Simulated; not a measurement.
The system is Zr2Ni.

```
Zr Ni
1.0
    -3.24375    3.24375    2.63280
     3.24375   -3.24375    2.63280
     3.24375    3.24375   -2.63280
Zr Ni
4 2
Direct
  0.33590 0.16410 0.50000
  0.83590 0.33590 0.17180
  0.66410 0.83590 0.50000
  0.16410 0.66410 0.82820
  0.25000 0.25000 0.00000
  0.75000 0.75000 0.00000
```

| Item | Value |
| --- | --- |
| Program | unnamed code |
| Task | single point |
| Functional | PBE |
| Potentials or basis | built-in PAW |
| Cutoff | 420 eV (not typed: the program's choice for these potentials) |
| k mesh | 7 × 7 × 7 |
| Occupations | fermi-dirac, width 0.05 eV |
| Spin | collinear spin, ferromagnetic start |
| Starting moments | [0.0, 0.0, 0.0, 0.0, 1.0, 1.0] μB |

On this cell: pressure 0.1 GPa; largest force 0.049 eV/Å; net moment 0.00 μB per cell; band gap on the k mesh none (metal or under the smearing width).

The same run follows on a disturbed copy (atoms moved at random, drawn with an rms of 0.05 Å):

```
Zr Ni
1.0
    -3.24375    3.24375    2.63280
     3.24375   -3.24375    2.63280
     3.24375    3.24375   -2.63280
Zr Ni
4 2
Cartesian
  1.0741 2.2085 -0.0104
  -1.0319 2.1906 2.6233
  2.1776 1.0609 2.6470
  4.3035 1.0263 0.0048
  -0.0105 -0.0261 1.3083
  0.0305 -0.0305 3.9540
```

Task: What changes?

Result: The energy (extrapolated to zero smearing) moves by +3.3 meV/atom; pressure 0.0 GPa; largest force 0.273 eV/Å; net moment 0.00 μB per cell; band gap on the k mesh none (metal or under the smearing width).

Forces in eV/Å, atoms in the order of the input:
```
Zr  -0.061 -0.236  0.118
Zr  -0.159 -0.151  0.101
Zr  -0.008 -0.072 -0.152
Zr   0.139  0.221 -0.081
Ni   0.199  0.114  0.040
Ni  -0.110  0.124 -0.026
```

Stress tensor (GPa, compression positive):
```
 0.31  0.18 -0.03
 0.18  0.32  0.06
-0.03  0.06 -0.67
```

Caveats: the starting moments weren't kept.

Run times: of two timed runs behind this (PBE single point; inputs of 6 atoms), the shorter needed 13 s of wall time and the longer 90 s, on 2 threads of Intel Xeon Platinum 8581C (Emerald Rapids). Launch command: `dft run input.yaml --threads 2 --pin off --max-ram 5120MiB --backend cpu --events-out ev --progress --plain --runs-dir out`. The hosts were shared, so the times are rough. The program was a development build.
